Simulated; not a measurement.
SrCo2P2:

```
Sr Co P
1.0
    -1.89700    1.89700    5.80500
     1.89700   -1.89700    5.80500
     1.89700    1.89700   -5.80500
Sr Co P
1 2 2
Direct
  0.00000 0.00000 0.00000
  0.25000 0.75000 0.50000
  0.75000 0.25000 0.50000
  0.64750 0.64750 0.00000
  0.35250 0.35250 0.00000
```

Base run:

```yaml
Program: an electronic-structure code
Functional: r2SCAN
Potentials_or_basis: built-in PAW
Cutoff: 500 eV
Density_cutoff: 2000 eV
k_mesh: 7 × 7 × 7
Occupations: fermi-dirac, width 0.05 eV
Spin: non-collinear spin, ferromagnetic start, spin-orbit coupling
Starting_moments: "[[0.0, 0.0, 0.0], [2.0, 0.0, 0.0], [2.0, 0.0, 0.0], [0.0, 0.0, 0.0], [0.0, 0.0, 0.0]] μB"
```

Its results: band gap on the k mesh none (metal or under the smearing width); pressure -4.2 GPa; net moment 1.05 μB per cell; largest force 1.159 eV/Å.

**Question.** The run is repeated on the same cell with these changes: functional from r2SCAN to LDA; cutoff from 500 eV to 420 eV; density cutoff from 2000 eV to 1680 eV. What comes out?

**Answer.** Band gap on the k mesh none (metal or under the smearing width); pressure -10.4 GPa; net moment 0.53 μB per cell; largest force 1.011 eV/Å.

Caveats: the PAW data sets come from PBE, with cores solved anew for the run's functional, which leaves a small shift of forces and pressure; forces of over 1 eV/Å show positions far from the minimum, so gaps and moduli don't describe the material at rest; the magnetic or orbital state may not be the lowest (some runs).

Not every run made on this cell is shown here.

Wall time of the runs with 5 atoms in the input: r2SCAN band structure with spin-orbit coupling, 3.2 min on 2 threads of AMD EPYC 9R45 (Zen 5); LDA band structure with spin-orbit coupling, 3.3 min on 2 threads of Intel Xeon Platinum 8259CL (Skylake/Cascade Lake). Each time covers all that its run computed. The hosts were shared, and the program was a development build.
